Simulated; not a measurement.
Input for the program (plane-wave DFT, PAW):

```yaml
crystal:
  lattice:
    - [0.0, 2.3321332552, 2.3321332552]
    - [2.3321332552, 0.0, 2.3321332552]
    - [2.3321332552, 2.3321332552, 0.0]
  atoms:
    - { symbol: H, position: [0.0, 0.0, 0.0] }
    - { symbol: Br, position: [0.5, 0.5, 0.5] }
basis:
  ecutwfc: 420
kpoints:
  mp_grid: { grid: [16, 16, 16] }
hamiltonian:
  xc: pbe
  dispersion: d3bj
scf:
  occupations: { method: gaussian, width: 0.1 }
output:
  forces: true
  stress: true
  eigenvalues: true
  write_density: true
  write_potential: true
  elf: true
  volumetric_format: npy
```

Launched with
```bash
dft run input.yaml --threads 1 --pin off --max-ram 2560MiB --backend cpu --events-out ev --progress --plain --runs-dir out
```

Theory: DFT PBE+D3(BJ), scalar-relativistic, plane waves, PAW.

From the run's log, abridged (final results; tables in files aren't shown):

```
SCF 1 converged in 6 iterations: F = -2797.666601 eV  dr2 = 5.20e-9
SCF converged after 6 iterations
Free energy (F): -2797.666601 eV
Harris-Foulkes:  -2797.666601 eV  (|F-HF|=3.68e-9)
Internal energy: -2797.661799 eV  (E = F + TS)
E sigma→0 (E₀):  -2797.664200 eV
Entropy (-TS):   -0.004802 eV (-2.401 meV/atom)
Fermi energy:    6.186356 eV
--- Per-component energies (eV) ---
  E_band       = 1.995000
  E_kinetic    = 144.649476
  E_local      = -145.292209  (includes V_loc(G=0)·N_el)
  E_nonlocal   = 71.726874
  E_hartree    = 28.302300
  E_xc         = -271.916103
  E_vxc        = -113.418466  (∫ρ·V_xc dr)
  E_paw        = -2247.267031  (= ΣΔE_a)
  E_vpaw       = -12.274983  (= ΣTr[D̂ρ^β])
  E_aug_tail   = -0.000778  (compensation charges beyond the density's cutoff)
  E_ewald      = -377.412414
  E_disp       = -0.451914  (pairwise vdW)
  E_smearing   = -0.004802  (= −TS)
--- Forces (eV/Å), atoms counted from 1 ---
  atom   1  H      0.00000000     0.00000000     0.00000000
  atom   2  Br     0.00000000     0.00000000     0.00000000
--- Stress (GPa, compression-positive) ---
        6.396728       0.000000       0.000000
        0.000000       6.396728       0.000000
        0.000000       0.000000       6.396728
  P = ⅓ Tr σ = 6.3967 GPa (63.967 kbar)
--- Band table (eV; the first three rows and the last of 145) ---
  k-point 0: bands = ["-10.3124", "6.2867", "6.4259", "6.4259", "6.4259", "17.6434", "17.6434", "17.6434"]
  k-point 1: bands = ["-10.2592", "5.2388", "6.3967", "6.3967", "7.3269", "17.3636", "17.7400", "17.7400"]
  k-point 2: bands = ["-10.1026", "4.0351", "6.3159", "6.3159", "8.1055", "16.7069", "17.9298", "17.9298"]
  k-point 144: bands = ["-7.8025", "1.4257", "2.1600", "2.1600", "8.1945", "17.5173", "17.5173", "17.7933"]
```

Self-consistency was reached.

Time: 0.88 s on 1 thread of AMD EPYC 9R45 96-Core Processor (Zen 5), with other jobs on the host, peak memory 0.36 GiB.